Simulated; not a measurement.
# What DFT gives for YIr$_{2}$

```
Y Ir
1.0
     0.00000    3.72424    3.72424
     3.72424    0.00000    3.72424
     3.72424    3.72424    0.00000
Y Ir
2 4
Cartesian
  0.0000 0.0000 0.0000
  1.8621 1.8621 1.8621
  4.6553 4.6553 4.6553
  4.6553 2.7932 2.7932
  2.7932 2.7932 4.6553
  2.7932 4.6553 2.7932
```

Single point with PBE, no spin polarisation. Cutoff 420 eV, PAW datasets, 8×8×8 Γ-centred k mesh, fermi-dirac filling (width 0.1 eV).

Q: Give the Bader charges.

A: Bader charges in e: Y +1.62, Ir -0.81. In the mean Y gives up most and Ir takes most.

Q: Describe some of the short contacts.

A: Ir–Ir at 2.63 Å: least valence density 0.51 e/Å³ and ELF 0.36 there. Y–Ir at 3.09 Å: least valence density 0.20 e/Å³ and ELF 0.14 there. Y–Y at 3.23 Å: least valence density 0.09 e/Å³ and ELF 0.04 there. Both are smooth PAW fields, read partly inside the augmentation spheres.

Q: What is the formation energy?

A: -0.77 eV an atom against the elements' usual phases (free molecules for gases, crystals otherwise, with no correction for O₂ or N₂), so it is bound against them; other compounds may still compete. Relaxing would lower it.

Q: Is there a gap?

A: It is a metal, with about 3.9 states/eV a cell as the mean within 0.25 eV of the Fermi level, mostly Ir d (73 %) and Y d (19 %).

Q: What does the stress say?

A: The pressure is 11.8 GPa (compression positive), so with the atoms held at these fractions the cell would first expand.

Origin: a database entry at a rescaled volume. Caveats: atoms or cell far from equilibrium.

Time and hardware: the run behind this (6 atoms in its input) needed 31 s (wall time) on one thread (processor not recorded). The program was a development build.
